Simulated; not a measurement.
# CdGa₂Se₄: a line through an energy map

How does the energy of CdGa₂Se₄ (I-4, No. 82; 7 atoms in the cell) vary with lattice constant a (and b), at lattice constant c = 11.325 Å?

Program: an electronic-structure code. Level of theory: DFT PBE, scalar-relativistic, plane waves, PAW. These are calculated values, not measurements.

39 further runs of the same task are left out: 39 set aside as unsound or not needed.

### Step 1. The structure to begin with

It takes space group I-4 (No. 82, tetragonal). Conventional cell: a = 5.864 Å, b = 5.864 Å, c = 10.995 Å, α = 90.00°, β = 90.00°, γ = 90.00°. Cd (site symmetry -4) is surrounded by 4 Se at 2.68 Å. Ga (site symmetry -4) is surrounded by 4 Se at 2.46 Å. Se (site symmetry 1) has 2 Ga at 2.46 Å and 1 Cd at 2.68 Å as nearest neighbours.

Coordinates:

```cif
data_structure
_symmetry_space_group_name_H-M 'I-4'
_symmetry_Int_Tables_number 82
_cell_length_a 5.8641
_cell_length_b 5.8641
_cell_length_c 10.9949
_cell_angle_alpha 90.000
_cell_angle_beta 90.000
_cell_angle_gamma 90.000
_cell_volume 378.09
loop_
_atom_site_label
_atom_site_type_symbol
_atom_site_symmetry_multiplicity
_atom_site_Wyckoff_symbol
_atom_site_fract_x
_atom_site_fract_y
_atom_site_fract_z
_atom_site_occupancy
Cd1 Cd 2 a 0.00000 0.00000 0.00000 1
Ga1 Ga 2 c 0.00000 0.50000 0.25000 1
Ga2 Ga 2 b 0.50000 0.50000 0.00000 1
Se1 Se 8 g 0.27252 0.26159 0.13778 1
```

This cell was relaxed beforehand with the same method: volume 27.01 Å³/atom, gap on the mesh 1.34 eV.

### Step 2. Plan of the line

The energy is mapped over the lattice constants a and c of the conventional cell.

The axes are (1) lattice constant a (and b): 9 values from 5.454 to 6.275 Å; (2) lattice constant c: 9 values from 9.675 to 12.314 Å.

Nothing else is relaxed (fractional coordinates fixed). Energies count from the relaxed crystal. Points are written as (first, second).

### Step 3. Grid point (5.454 Å, 11.325 Å)

File input.yaml:

```yaml
crystal:
  lattice:
    - [-2.7268, 2.7268, 5.6624]
    - [2.7268, -2.7268, 5.6624]
    - [2.7268, 2.7268, -5.6624]
  atoms:
    - { symbol: Cd, position: [0.0, 0.0, 0.0] }
    - { symbol: Ga, position: [0.75, 0.25, 0.5] }
    - { symbol: Ga, position: [0.5, 0.5, 0.0] }
    - { symbol: Se, position: [0.3993751884, 0.4102996677, 0.5341111635] }
    - { symbol: Se, position: [0.5897003323, 0.1238114958, 0.9890755206] }
    - { symbol: Se, position: [0.8761885042, 0.8652640249, 0.4658888365] }
    - { symbol: Se, position: [0.1347359751, 0.6006248116, 0.0109244794] }
basis:
  ecutwfc: 420
kpoints:
  mp_grid: { grid: [4, 4, 4] }
hamiltonian:
  xc: pbe
scf:
  occupations: { method: gaussian, width: 0.05 }
output:
  forces: true
  stress: true
  eigenvalues: true
```

Run with:

```console
dft run input.yaml --threads 2 --pin off --max-ram 4096MiB --backend cpu --events-out ev --progress --plain --runs-dir out
```

The log of the run, cut to the lines that bear on the results:

```text
Warning: RAYON_NUM_THREADS=2 ignored (pool sized by the plan → 2); use --threads N
[...]
Pseudopotentials: kind: paw
Pseudopotential: Cd, paw, valence charge 20, recommended cutoff 420 eV (normal), Cd.paw
Pseudopotential: Ga, paw, valence charge 13, recommended cutoff 420 eV (normal), Ga.paw
Pseudopotential: Se, paw, valence charge 16, recommended cutoff 420 eV (normal), Se.paw
Functional definition: PBE
[...]
Crystal: 7 atoms, lattice volume = 168.410 Å³
Basis set: ecut = 420 eV, 3267 PW (Γ), exchange–correlation on 96×96×96 points (8 copies of the dense FFT grid, shifted against one another)
Bands: 66, of which v1, the nominal top of the filled ones, is band 55 counted from 1 (54 counted from 0)
Symmetry: 4 space group operations
Space group: I-4 (ITA 82), of the structure as read, at distance tolerance 5.5e-5 Å
k-points: 14 of 64 (time reversal used)
[...]
SCF iter   1: F=—  HF=-37700.630561 eV  |F-HF|=—  |Δ(HF+E_count)|=         —  Δρ=7.55e-4  dr2=9.60e-4  ethr=1.77e-3  ⟨swp⟩=6.0  Hψ=3177  notcnv=0  defer=3
[...]
SCF iter   7: F=-37700.632906 eV  HF=-37700.632906 eV  |F-HF|=3.26e-8  |Δ(HF+E_count)|=   5.13e-8  Δρ=3.69e-6  dr2=2.03e-8  ethr=9.09e-11  ⟨swp⟩=6.9  Hψ=3610  notcnv=0
[...]
SCF converged after 7 iterations
Free energy (F): -37700.632906 eV
[...]
E sigma→0 (E₀):  -37700.632906 eV
Fermi energy:    8.559559 eV
[...]
--- Forces (eV/Å), atoms counted from 1 ---
  atom   1  Cd     0.00000000    -0.00000000     0.00000000
  atom   2  Ga    -0.00000000    -0.00000000     0.00000000
  atom   3  Ga     0.00000000     0.00000000     0.00000000
  atom   4  Se     0.55221021    -0.69238450     0.02634862
  atom   5  Se    -0.69238450    -0.55221021    -0.02634862
  atom   6  Se    -0.55221021     0.69238450     0.02634862
  atom   7  Se     0.69238450     0.55221021    -0.02634862
[...]
--- Stress (GPa, compression-positive) ---
        8.693421      -0.000000      -0.000000
        0.000000       8.693421      -0.000000
       -0.000000      -0.000000       5.497375
  P = ⅓ Tr σ = 7.6281 GPa (76.281 kbar)
--- Band table (eV; the first three rows and the last of 14) ---
[...]
```

Wall time 5 s (2 threads of Intel Xeon Platinum 8488C (Sapphire Rapids), shared host); peak memory 0.57 GiB.

On the map this point reads 80 meV/atom.

### Step 4. Point (5.556 Å, 11.325 Å)

input.yaml, as its differences from that of step 3:

```diff
@@ -2,5 +2,5 @@
   lattice:
-    - [-2.7268, 2.7268, 5.6624]
-    - [2.7268, -2.7268, 5.6624]
-    - [2.7268, 2.7268, -5.6624]
+    - [-2.7781, 2.7781, 5.6624]
+    - [2.7781, -2.7781, 5.6624]
+    - [2.7781, 2.7781, -5.6624]
   atoms:
```

Run with:

```console
dft run input.yaml --threads 2 --pin off --max-ram 4096MiB --backend cpu --events-out ev --progress --plain --runs-dir out
```

The log of the run, cut to the lines that bear on the results:

```text
Warning: RAYON_NUM_THREADS=2 ignored (pool sized by the plan → 2); use --threads N
[...]
[... 5 set-up lines as earlier in the session ...]
[...]
Crystal: 7 atoms, lattice volume = 174.806 Å³
Basis set: ecut = 420 eV, 3435 PW (Γ), exchange–correlation on 96×96×96 points (8 copies of the dense FFT grid, shifted against one another)
Bands: 66, of which v1, the nominal top of the filled ones, is band 55 counted from 1 (54 counted from 0)
[... 1 set-up line as earlier in the session ...]
Space group: I-4 (ITA 82), of the structure as read, at distance tolerance 5.6e-5 Å
k-points: 14 of 64 (time reversal used)
[...]
SCF iter   7: F=-37700.917313 eV  HF=-37700.917313 eV  |F-HF|=2.77e-8  |Δ(HF+E_count)|=   7.23e-8  Δρ=3.19e-6  dr2=1.59e-8  ethr=9.09e-11  ⟨swp⟩=6.4  Hψ=3508  notcnv=0
[...]
SCF converged after 7 iterations
Free energy (F): -37700.917313 eV
[...]
E sigma→0 (E₀):  -37700.917313 eV
Fermi energy:    7.960123 eV
[...]
--- Forces (eV/Å), atoms counted from 1 ---
  atom   1  Cd     0.00000000    -0.00000000     0.00000000
  atom   2  Ga    -0.00000000    -0.00000000     0.00000000
  atom   3  Ga     0.00000000     0.00000000     0.00000000
  atom   4  Se     0.37801868    -0.47609100    -0.02036990
  atom   5  Se    -0.47609100    -0.37801868     0.02036990
  atom   6  Se    -0.37801868     0.47609100    -0.02036990
  atom   7  Se     0.47609100     0.37801868     0.02036990
[...]
--- Stress (GPa, compression-positive) ---
        5.642009      -0.000000      -0.000000
        0.000000       5.642009      -0.000000
       -0.000000      -0.000000       3.054599
  P = ⅓ Tr σ = 4.7795 GPa (47.795 kbar)
--- Band table (eV; the first three rows and the last of 14) ---
[...]
```

It took 4.9 s on 2 threads of Intel Xeon Platinum 8488C (Sapphire Rapids), shared host; peak memory 0.57 GiB.

Energy on the map's scale: 40 meV/atom.

### Step 5. The run at (5.659 Å, 11.325 Å)

input.yaml, as its differences from that of step 4:

```diff
@@ -2,5 +2,5 @@
   lattice:
-    - [-2.7781, 2.7781, 5.6624]
-    - [2.7781, -2.7781, 5.6624]
-    - [2.7781, 2.7781, -5.6624]
+    - [-2.82945, 2.82945, 5.6624]
+    - [2.82945, -2.82945, 5.6624]
+    - [2.82945, 2.82945, -5.6624]
   atoms:
```

Run with:

```console
dft run input.yaml --threads 2 --pin off --max-ram 4096MiB --backend cpu --events-out ev --progress --plain --runs-dir out
```

The log of the run, cut to the lines that bear on the results:

```text
[...]
SCF converged after 7 iterations
Free energy (F): -37701.092176 eV
[...]
E sigma→0 (E₀):  -37701.092176 eV
Fermi energy:    7.393920 eV
[...]
--- Forces (eV/Å), atoms counted from 1 ---
  atom   1  Cd     0.00000000    -0.00000000     0.00000000
  atom   2  Ga    -0.00000000    -0.00000000     0.00000000
  atom   3  Ga     0.00000000     0.00000000     0.00000000
  atom   4  Se     0.22325153    -0.27904802    -0.06183759
  atom   5  Se    -0.27904802    -0.22325153     0.06183759
  atom   6  Se    -0.22325153     0.27904802    -0.06183759
  atom   7  Se     0.27904802     0.22325153     0.06183759
[...]
--- Stress (GPa, compression-positive) ---
        3.024174      -0.000000      -0.000000
        0.000000       3.024174      -0.000000
       -0.000000      -0.000000       1.046424
  P = ⅓ Tr σ = 2.3649 GPa (23.649 kbar)
--- Band table (eV; the first three rows and the last of 14) ---
[...]
```

It took 5.5 s on 2 threads of Intel Xeon Platinum 8488C (Sapphire Rapids), shared host; peak memory 0.58 GiB.

Energy on the map's scale: 15 meV/atom.

### Step 6. Point (5.761 Å, 11.325 Å)

input.yaml, as its differences from that of step 5:

```diff
@@ -2,5 +2,5 @@
   lattice:
-    - [-2.82945, 2.82945, 5.6624]
-    - [2.82945, -2.82945, 5.6624]
-    - [2.82945, 2.82945, -5.6624]
+    - [-2.88075, 2.88075, 5.6624]
+    - [2.88075, -2.88075, 5.6624]
+    - [2.88075, 2.88075, -5.6624]
   atoms:
```

Run with:

```console
dft run input.yaml --threads 2 --pin off --max-ram 4096MiB --backend cpu --events-out ev --progress --plain --runs-dir out
```

The log of the run, cut to the lines that bear on the results:

```text
[...]
SCF converged after 7 iterations
Free energy (F): -37701.169755 eV
[...]
E sigma→0 (E₀):  -37701.169755 eV
Fermi energy:    6.860090 eV
[...]
--- Forces (eV/Å), atoms counted from 1 ---
  atom   1  Cd     0.00000000    -0.00000000     0.00000000
  atom   2  Ga    -0.00000000    -0.00000000     0.00000000
  atom   3  Ga     0.00000000     0.00000000     0.00000000
  atom   4  Se     0.08673938    -0.10061177    -0.09863384
  atom   5  Se    -0.10061177    -0.08673938     0.09863384
  atom   6  Se    -0.08673938     0.10061177    -0.09863384
  atom   7  Se     0.10061177     0.08673938     0.09863384
[...]
--- Stress (GPa, compression-positive) ---
        0.788102      -0.000000      -0.000000
        0.000000       0.788102      -0.000000
       -0.000000      -0.000000      -0.588382
  P = ⅓ Tr σ = 0.3293 GPa (3.293 kbar)
--- Band table (eV; the first three rows and the last of 14) ---
[...]
```

Wall time 5.8 s (2 threads of Intel Xeon Platinum 8488C (Sapphire Rapids), shared host); peak memory 0.58 GiB.

Energy on the map's scale: 3.8 meV/atom.

### Step 7. The run at (5.864 Å, 11.325 Å)

input.yaml, as its differences from that of step 6:

```diff
@@ -2,5 +2,5 @@
   lattice:
-    - [-2.88075, 2.88075, 5.6624]
-    - [2.88075, -2.88075, 5.6624]
-    - [2.88075, 2.88075, -5.6624]
+    - [-2.9320517045, 2.9320517045, 5.6624]
+    - [2.9320517045, -2.9320517045, 5.6624]
+    - [2.9320517045, 2.9320517045, -5.6624]
   atoms:
```

Run with:

```console
dft run input.yaml --threads 2 --pin off --max-ram 4096MiB --backend cpu --events-out ev --progress --plain --runs-dir out
```

The log of the run, cut to the lines that bear on the results:

```text
Warning: RAYON_NUM_THREADS=2 ignored (pool sized by the plan → 2); use --threads N
[...]
[... 5 set-up lines as earlier in the session ...]
[...]
Crystal: 7 atoms, lattice volume = 194.717 Å³
Basis set: ecut = 420 eV, 3787 PW (Γ), exchange–correlation on 96×96×96 points (8 copies of the dense FFT grid, shifted against one another)
Bands: 66, of which v1, the nominal top of the filled ones, is band 55 counted from 1 (54 counted from 0)
[... 1 set-up line as earlier in the session ...]
Space group: I-4 (ITA 82), of the structure as read, at distance tolerance 5.8e-5 Å
k-points: 14 of 64 (time reversal used)
[...]
SCF iter   7: F=-37701.161602 eV  HF=-37701.161602 eV  |F-HF|=2.44e-8  |Δ(HF+E_count)|=   1.12e-7  Δρ=2.75e-6  dr2=1.42e-8  ethr=9.09e-11  ⟨swp⟩=6.1  Hψ=3459  notcnv=0
[...]
SCF converged after 7 iterations
Free energy (F): -37701.161602 eV
[...]
E sigma→0 (E₀):  -37701.161602 eV
Fermi energy:    6.356201 eV
[...]
--- Forces (eV/Å), atoms counted from 1 ---
  atom   1  Cd     0.00000000    -0.00000000     0.00000000
  atom   2  Ga    -0.00000000    -0.00000000     0.00000000
  atom   3  Ga     0.00000000     0.00000000     0.00000000
  atom   4  Se    -0.03312795     0.06043303    -0.13134813
  atom   5  Se     0.06043303     0.03312795     0.13134813
  atom   6  Se     0.03312795    -0.06043303    -0.13134813
  atom   7  Se    -0.06043303    -0.03312795     0.13134813
[...]
--- Stress (GPa, compression-positive) ---
       -1.117762      -0.000000      -0.000000
        0.000000      -1.117762      -0.000000
       -0.000000      -0.000000      -1.908476
  P = ⅓ Tr σ = -1.3813 GPa (-13.813 kbar)
--- Band table (eV; the first three rows and the last of 14) ---
[...]
```

Wall time 5.3 s (2 threads of Intel Xeon Platinum 8488C (Sapphire Rapids), shared host); peak memory 0.59 GiB.

That is 5.0 meV/atom from the zero.

(Continued in part 2 of 2.)
